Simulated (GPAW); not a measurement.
Crystal: ScAs.

```
As Sc
1.0
     0.00000    2.73200    2.73200
     2.73200    0.00000    2.73200
     2.73200    2.73200    0.00000
As Sc
1 1
Direct
  0.50000 0.50000 0.50000
  0.00000 0.00000 0.00000
```

Program: GPAW 26.7.0. Alike in all runs: task band structure; cell as given; cutoff (eV) 600; smearing fermi-dirac 0.05 eV.

Problem. Order these runs on this cell by their pressure, lowest first.
A. level revPBE; potentials or basis the program's PAW data sets (release 1.2.1) made for this functional, pw; spin off; k mesh 8 × 8 × 8; band points 100
B. level r2SCAN; potentials or basis GPAW PAW data sets (gpaw-data 1.2.1), pw; spin off; k mesh 8 × 8 × 8; band points 100
C. level PBEsol; potentials or basis PAW data sets generated in the run's folder for this functional, pw; spin SOC, no magnetisation; k mesh 6 × 6 × 6; band points 100; spin axis theta (degrees) 54.7; spin axis phi (degrees) 45; soc after scf second variation
D. level BLYP; potentials or basis PAW data sets generated in the run's folder for this functional, pw; spin off; k mesh 8 × 8 × 8; eigensolver davidson; band points 80

Solution. C (-2.4 GPa), B (0.7 GPa), A (2.7 GPa), D (4.7 GPa).

Caveats: the PAW data sets were made with another functional, which shifts forces and pressure a little (some runs); spin-orbit coupling was added after a scalar SCF, so levels and gaps hold it while energy, forces, pressure and moments don't (some runs).

Runs at the PBE level aren't shown here.

Wall time of the runs with 2 atoms in the input: PBEsol band structure, 47 s; revPBE band structure, 48 s; BLYP band structure, 71 s; r2SCAN band structure, 2.6 min. They ran on one thread of Arm Neoverse V2. The times give a sense of scale, and aren't a controlled comparison. The hosts were shared with other jobs, which can slow a run.
